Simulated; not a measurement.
Crystal: AcBr3.

```
CELL_PARAMETERS angstrom
8.07000 0.00000 0.00000
-4.03500 6.98883 0.00000
0.00000 0.00000 4.69000
ATOMIC_POSITIONS crystal
Ac 0.66667 0.33333 0.75000
Ac 0.33333 0.66667 0.25000
Br 0.29200 0.91700 0.75000
Br 0.91700 0.62500 0.25000
Br 0.62500 0.70800 0.75000
Br 0.70800 0.08300 0.25000
Br 0.08300 0.37500 0.75000
Br 0.37500 0.29200 0.25000
```

```yaml
Program: an electronic-structure code
Task: relaxation of cell and atoms
Functional: RPBE
Potentials_or_basis: built-in PAW earlier set
Cutoff: "590 eV (not typed: the program's choice for these potentials)"
k_mesh: 4 × 4 × 6
Occupations: fermi-dirac, width 0.05 eV
Spin: spin-orbit coupling, no magnetisation
```

At the start: volume 33.06 Å³/atom.

Q: How do energy, volume and symmetry change on relaxing?

A: It ends after 7 steps and the volume is 36.71 Å³/atom (+11.0 %); space group P6_3/m (No. 176, to 0.05 Å).

The path:
```tsv
step	energy change (eV)	largest force (eV/Å)	volume (Å³)
1	0.0000	0.1492	264.52
2	-0.2120	0.0836	287.79
3	-0.2258	0.0203	291.06
4	-0.2283	0.0182	292.52
5	-0.2304	0.0081	293.52
6	-0.2306	0.0021	293.67
7	-0.2321	0.0021	293.67
```

Final structure:
```
Ac Br
1.0
     8.45109    0.00000    0.00000
    -4.22554    7.31886    0.00000
     0.00000    0.00000    4.74796
Ac Br
2 6
Direct
  0.66667 0.33333 0.75000
  0.33333 0.66667 0.25000
  0.30528 0.91196 0.75000
  0.91196 0.60668 0.25000
  0.60668 0.69472 0.75000
  0.69472 0.08804 0.25000
  0.08804 0.39332 0.75000
  0.39332 0.30528 0.25000
```

Caveat: the plane-wave basis is chosen anew once the cell has moved, so the energies of steps on either side of that aren't comparable; the volume moved by +11 % from the deposited cell, more than functionals usually miss; the PAW data sets come from PBE, with cores solved anew for the run's functional, which leaves a small shift of forces and pressure.

The RPBE cell relaxation with spin-orbit coupling behind this (8 atoms in its input) took 5.3 min (wall time) on 4 threads of Arm Neoverse V1, with a peak memory of 4.8 GiB. Command: `dft run input.yaml --threads 4 --pin off --max-ram 10240MiB --backend cpu --events-out ev --progress --plain --runs-dir out`. The host was shared with other jobs. The program was a development build.
